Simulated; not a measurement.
Bands of LiPd

```
CELL_PARAMETERS angstrom
2.76700 0.00000 0.00000
-1.38350 2.39629 0.00000
0.00000 0.00000 4.14900
ATOMIC_POSITIONS crystal
Li 0.66667 0.33333 0.00000
Pd 0.00000 0.00000 0.50000
```

Atom numbers follow the list: Li1, Pd2.

Conventional cell: a = 2.767 Å, b = 2.767 Å, c = 4.149 Å, α = 90.00°, β = 90.00°, γ = 120.00°. Around Li (atom 1) lie 6 Pd at 2.62 Å and 6 Li at 2.77 Å. Pd (atom 2) is surrounded by 6 Li at 2.62 Å and 6 Pd at 2.77 Å.

The cell is COD entry 1540314, as deposited and not checked against the literature; nothing was relaxed.

Spin polarisation is left out, and whether a magnetic state lies lower isn't shown here.

These are results of DFT, PBEsol, all-electron LAPW, scalar-relativistic, not measurements.

The runs use a Γ-centred 14×14×8 k mesh, Fermi–Dirac smearing of 0.05 eV, basis error target 0.25 meV/atom, no spin polarisation.

Points in fractions of the reciprocal vectors of this cell: Γ (0, 0, 0), M (0.5, 0, 0), K (0.333, 0.333, 0), A (0, 0, 0.5), L (0.5, 0, 0.5), H (0.333, 0.333, 0.5). The path joins them by straight lines in the order Γ–M–K–Γ–A–L–H–A–L; legs that retrace an earlier one aren't tabulated. Energies are in eV from the Fermi level.

Q: Is there a gap?

A: none: with an odd electron count and no spin polarisation the bands can't all be full, a metal in this set-up (spin order or a larger cell could open a gap).

Q: List the levels between -14 and 6.5 eV at the symmetry points.

A: 
Γ: -5.96, -3.88, -2.56 (×2), -1.04 (×2), 1.19
M: -4.64, -3.72, -2.82, -1.52, 0.02, 0.78, 3.64
K: -2.99, -2.84, -2.79 (×2), -2.55, 3.23, 3.85, 6.38
A: -5.57, -2.62, -2.54 (×2), -2.12, -1.09 (×2)
L: -4.60, -3.95, -1.65, -1.64, 0.02, 1.43, 1.75, 6.46
H: -3.28, -2.92, -2.87, -2.66, -1.62, 3.00, 5.54, 6.13

Cost: the run behind this (2 atoms in its input) took 53 s of wall time on one thread of Arm Neoverse V1, with a peak memory of 0.46 GiB. The command was `dft run input.yaml --threads 1 --pin off --max-ram 3072MiB --backend cpu --events-out ev --progress --plain --runs-dir out`. The host was shared, so the time is rough. The program was a development build.
